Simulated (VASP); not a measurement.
A run of VASP 6.6.1:

The input INCAR:

```
  PREC = Accurate
  ENCUT = 450
  EDIFF = 1E-5
  ISMEAR = 0
  SIGMA = 0.03
  LREAL = Auto
  LASPH = T
  NELM = 120
  ALGO = Normal
  ISIF = 2
  LWAVE = F
  LCHARG = F
  ISPIN = 2
  MAGMOM = 0 0 0 0 0 0 0 0 0 0 0 0.25 0.25 0.25 0 0 0 0 0 0.25 0 0 0
  LORBIT = 11
  GGA = PS
  NELECT = 93.0
  KPAR = 4
```

File KPOINTS:

```
Automatic mesh
0
Gamma
  2 3 3
```

The input POSCAR:

```
Si11C12
1.0
    0.0000000000      6.5370000000      6.5370000000
    4.3580000000      0.0000000000      4.3580000000
    4.3580000000      4.3580000000      0.0000000000
Si C
11 12
Direct
    0.0000000000      0.0000000000      0.5000000000
    0.0000000000      0.5000000000      0.0000000000
    0.0000000000      0.5000000000      0.5000000000
    0.3333330000      0.0000000000      0.0000000000
    0.3333330000      0.0000000000      0.5000000000
    0.3333330000      0.5000000000      0.0000000000
    0.3333330000      0.5000000000      0.5000000000
    0.6666670000      0.0000000000      0.0000000000
    0.6666670000      0.0000000000      0.5000000000
    0.6666670000      0.5000000000      0.0000000000
    0.6666670000      0.5000000000      0.5000000000
    0.0833333333      0.1250000000      0.1250000000
    0.0833333333      0.1250000000      0.6250000000
    0.0833333333      0.6250000000      0.1250000000
    0.0833333333      0.6250000000      0.6250000000
    0.4166663333      0.1250000000      0.1250000000
    0.4166663333      0.1250000000      0.6250000000
    0.4166663333      0.6250000000      0.1250000000
    0.4166663333      0.6250000000      0.6250000000
    0.7500003333      0.1250000000      0.1250000000
    0.7500003333      0.1250000000      0.6250000000
    0.7500003333      0.6250000000      0.1250000000
    0.7500003333      0.6250000000      0.6250000000
```

Potentials or basis: VASP PAW PBE potentials, release 64 (Si, C).

Run with:

```console
$ cat potpaw_PBE.64/Si/POTCAR potpaw_PBE.64/C/POTCAR > POTCAR
$ mpirun -np 4 vasp_std > vasp.out
```

Hardware: 4 MPI ranks on Intel(R) Xeon(R) 6975P-C (Granite Rapids), on a shared host.

Q: How long does it take, and how much memory?

A: Run time: 96 s on 4 MPI ranks on Intel(R) Xeon(R) 6975P-C (Granite Rapids), with other jobs on the host, peak memory 0.51 GiB a rank. Counts: scf iterations 15, k points 8.
